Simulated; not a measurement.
Start of a relaxation, 1 CH3 a cell, anchor, over a hollow S-S-S site (WS₂, R3m (No. 160), (0 0 1) face):

```xyz
16
Lattice="6.3144 0.0000 0.0000 -3.1572 5.4684 0.0000 0.0000 0.0000 21.5181" Properties=species:S:1:pos:R:3 pbc="T T T"
S     3.1572    1.8228    8.0000
S     1.5786    4.5570    8.0000
S     0.0000    1.8228    8.0000
S    -1.5786    4.5570    8.0000
W     1.5786    0.9114    9.5770
W     0.0000    3.6456    9.5770
W     4.7358    0.9114    9.5770
W     3.1572    3.6456    9.5770
S     3.1572    1.8228   11.1541
S     1.5786    4.5570   11.1541
S     0.0000    1.8228   11.1541
S    -1.5786    4.5570   11.1541
C     1.5786    2.7342   12.5641
H     2.0966    3.6179   12.9369
H     0.5544    2.7410   12.9369
H     2.0849    1.8438   12.9369
```

Method: DFT PBE+D3(BJ), scalar-relativistic, plane waves, PAW. Plane waves to 420 eV, a k mesh through Γ of 3×3×1 on the computed 16-atom cell and Gaussian smearing (0.05 eV); collinear spin. A dipole correction removes the field between periodic images along c.

Atoms 1, 2, 3, 4 (counted from 1) are held. The cell is fixed. Force threshold 0.04 eV/Å.

```
step E − E_final (eV) largest force (eV/Å)
   1             2.428                 4.268
   2             1.298                 2.647
   3             0.778                 1.613
   4             0.447                 0.989
   5             0.251                 0.408
   6             0.104                 0.208
   7             0.031                 0.083
   8             0.008                 0.066
   9             0.002                 0.024
  10             0.003                 0.105
  11             0.001                 0.030
  12             0.001                 0.096
  13             0.000                 0.050
  14             0.000                 0.008
```

**Question.** What is the final structure?

**Answer.**
```
CELL_PARAMETERS angstrom
6.31441 0.00000 0.00000
-3.15720 5.46844 0.00000
0.00000 0.00000 21.51807
ATOMIC_POSITIONS crystal
S 0.66667 0.33333 0.37178
S 0.66667 0.83333 0.37178
S 0.16667 0.33333 0.37178
S 0.16667 0.83333 0.37178
W 0.33340 0.16681 0.44514
W 0.33342 0.66660 0.44514
W 0.83333 0.16667 0.44481
W 0.83319 0.66658 0.44514
S 0.66689 0.33306 0.51830
S 0.66694 0.83383 0.51830
S 0.16617 0.33311 0.51830
S 0.16667 0.83333 0.51847
C 0.50000 0.50000 0.64953
H 0.69805 0.60960 0.65086
H 0.39040 0.58845 0.65086
H 0.41155 0.30195 0.65086
```

The end is the local minimum or symmetric point that this start leads to.

Spin–orbit coupling is left out, which can shift energies with elements as heavy as these.

The reference crystal is a form of WS2, which isn't its usual structure.

Cost: 1 run of about 18 core-minutes, on Intel Xeon Processor @ 2.50GHz (Skylake/Cascade Lake) (shared hosts).